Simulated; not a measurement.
A 10-atom cell of Bi2S2O (P4/nmm) from a materials database was relaxed with 3 functionals in a PAW code, cell and atoms free, the symmetry of the start kept (meshes: PBE-D3(BJ) 6×6×2, r2SCAN+rVV10 6×6×2, PBE-D4 6×6×2). No spin polarisation and no zero-point or thermal motion.

The PBE-D3(BJ) result:
```xyz
10
Lattice="3.9504 0.0000 0.0000 0.0000 3.9504 0.0000 0.0000 0.0000 13.8592" Properties=species:S:1:pos:R:3 pbc="T T T"
Bi    0.0000    1.9752   12.0438
Bi    1.9752    0.0000    1.8154
Bi    1.9752    0.0000    8.2015
Bi    0.0000    1.9752    5.6577
S     1.9752    0.0000   12.4069
S     0.0000    1.9752    1.4523
S     0.0000    1.9752    9.5304
S     1.9752    0.0000    4.3288
O     0.0000    0.0000    6.9296
O     1.9752    1.9752    6.9296
```

The symmetry is P4/nmm (No. 129, tetragonal); a = 3.950 Å, c = 13.859 Å in the conventional setting, 21.63 Å³ an atom. Bi is surrounded by 6 S at 2.51–3.27 Å; Bi is surrounded by 4 O at 2.35 Å and 4 S at 3.09 Å; S is surrounded by 5 Bi at 2.82–3.27 Å; S is surrounded by 5 Bi at 2.51–3.09 Å; O is surrounded by 4 Bi at 2.35 Å.

Question: What lattice does r2SCAN+rVV10 give?

Answer: a = 3.949 Å, c = 13.908 Å; the volume differs by +0.3 % from PBE-D3(BJ)'s. Around Bi lie 6 S at 2.50–3.34 Å; around Bi lie 4 O at 2.34 Å and 4 S at 3.10 Å; around S lie 5 Bi at 2.82–3.34 Å (further sites aren't listed).

Question: What lattice does PBE-D4 give?

Answer: a = 3.949 Å, c = 13.849 Å; the volume differs by -0.1 % from PBE-D3(BJ)'s. Bi has 6 S at 2.51–3.27 Å; Bi has 4 O at 2.35 Å and 4 S at 3.09 Å; S has 5 Bi at 2.82–3.27 Å (further sites aren't listed).

Wall times with 10 atoms in the input: PBE band structure, 11 s; PBE-D4 relaxation, 16 s; PBE-D3(BJ) relaxation, 28 s; r2SCAN+rVV10 relaxation, 99 s. They ran on 4 threads of Arm Neoverse V1. Launch command: `dft run input.yaml --threads 4 --pin off --max-ram 7372MiB --backend cpu --events-out ev --progress --plain --runs-dir out`. Each time covers all that its run computed. The hosts were shared with other jobs. The program was a development build.
